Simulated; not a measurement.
## Structures of Sr2ZnReO6: which is lowest?

Plane-wave DFT with scalar-relativistic PAW potentials, cutoff 420 eV, Γ-centred meshes chosen by cell and gap, Gaussian smearing with energies taken to zero width. Every cell was relaxed (cell and atoms) in a run of its own, within the symmetry of its start. Functional: PBE.

Relaxed structures (starts from databases or built by putting these elements on another compound's sites):
A. Fm-3m, 10 atoms in the computed cell, a = 8.002 Å; sites (symmetry × multiplicity) Sr -43m × 8, Zn m-3m × 4, Re m-3m × 4, O 4m.m × 24; start: built
B. I4/m, 10 atoms in the computed cell, a = 5.611 Å, c = 8.104 Å; sites (symmetry × multiplicity) Sr -4.. × 4, Zn 4/m.. × 2, Re 4/m.. × 2, O 4.. × 4 + m.. × 8; start: database

**Question.** Rank them by energy. Could pressure change the order?

**Answer.**
| structure | group | E − E(lowest) (meV/atom) | V (Å³/atom) | gap on mesh (eV) |
| --- | --- | --- | --- | --- |
| B | I4/m | 0.0 | 12.76 | 0.00 |
| A | Fm-3m | 11.4 | 12.81 | 0.00 |

B is lowest, 11 meV/atom under A. The lowest is also the densest of these, so pressure wouldn't bring one of the others in at first order. Other structures may lie lower than all of these, and vibrations aren't counted.

Spin-orbit coupling is left out, which matters for the bands of heavy elements. Magnetic cells started from one order each; another order can shift an energy by tens of meV per atom.

Time and hardware: of two timed runs behind this (PBE cell relaxation; inputs of 10 atoms), the shorter took 97 s of wall time and the longer 10 min, on one thread of Arm Neoverse V1. Launch command: `dft run input.yaml --threads 1 --pin off --max-ram 2560MiB --backend cpu --events-out ev --progress --plain --runs-dir out`. The hosts were shared, and the program was a development build.
